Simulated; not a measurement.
**HgBr (Kuzminite) under changes of volume**

One of the cells (30.185 Å³/atom); the others are scaled copies at fixed shape and fractional positions:

```xyz
4
Lattice="-2.3300 2.3300 5.5600 2.3300 -2.3300 5.5600 2.3300 2.3300 -5.5600" Properties=species:S:1:pos:R:3 pbc="T T T"
Hg    0.0000    0.0000    9.8301
Hg    0.0000    0.0000    1.2899
Br    0.0000    0.0000    7.2614
Br    0.0000    0.0000    3.8586
```

```yaml
Program: an electronic-structure code
Functional: LDA
Potentials_or_basis: built-in PAW
Cutoff: "420 eV (not typed: the program's choice for these potentials)"
k_mesh: 8 × 8 × 8
Occupations: fermi-dirac, width 0.05 eV
Spin: no spin polarisation
```

```tsv
volume (Å³/atom)	energy over the lowest point (meV/atom)	pressure (GPa)	gap on the mesh (eV)	largest force (eV/Å)
28.374	0.00	0.3	2.00	0.157
28.977	?	?	?	?
29.581	4.71	-1.5	1.92	0.089
30.185	11.78	-2.2	1.87	0.196
30.788	21.47	-2.9	1.83	0.294
31.392	33.45	-3.5	1.79	0.383
31.996	47.42	-3.9	1.75	0.464
```

**Question.** What does the run at 28.977 Å³/atom give?

**Answer.** Energy over the lowest point 0.64 meV/atom; pressure -0.6 GPa; gap on the mesh 1.96 eV; largest force 0.097 eV/Å.

Worked out: A Birch-Murnaghan fit of order 3 (a polynomial in V^(-2/3)) to the other rows has its minimum at 28.57 Å³/atom with B0 = V·E''(V) = 47 GPa and B' = 5.4 at fixed shape and positions, which overstates the stiffness. It gives 0.63 meV/atom at 28.977 Å³/atom, against the run's 0.64, and -dE/dV = -0.6 GPa, against -0.6. A straight line through the other rows of the gap, of slope -2.1 eV per unit of ln V, gives 1.96 eV, against the run's 1.96.

Energies are extrapolated to zero smearing.

Caveats: spin-orbit coupling is left out, which moves the levels of the heavy elements; the PAW data sets come from PBE, with cores solved anew for the run's functional, which leaves a small shift of forces and pressure.

A mesh can miss the band edges.

Cost: 7 timed runs behind this (LDA single point; inputs of 4 atoms) needed 6.1 to 9.2 s of wall time each (median 6.7 s), on 2 threads of Arm Neoverse V1. Launch command: `dft run input.yaml --threads 2 --pin off --max-ram 5632MiB --backend cpu --events-out ev --progress --plain --runs-dir out`. The hosts were shared, so the times are rough. The program was a development build.
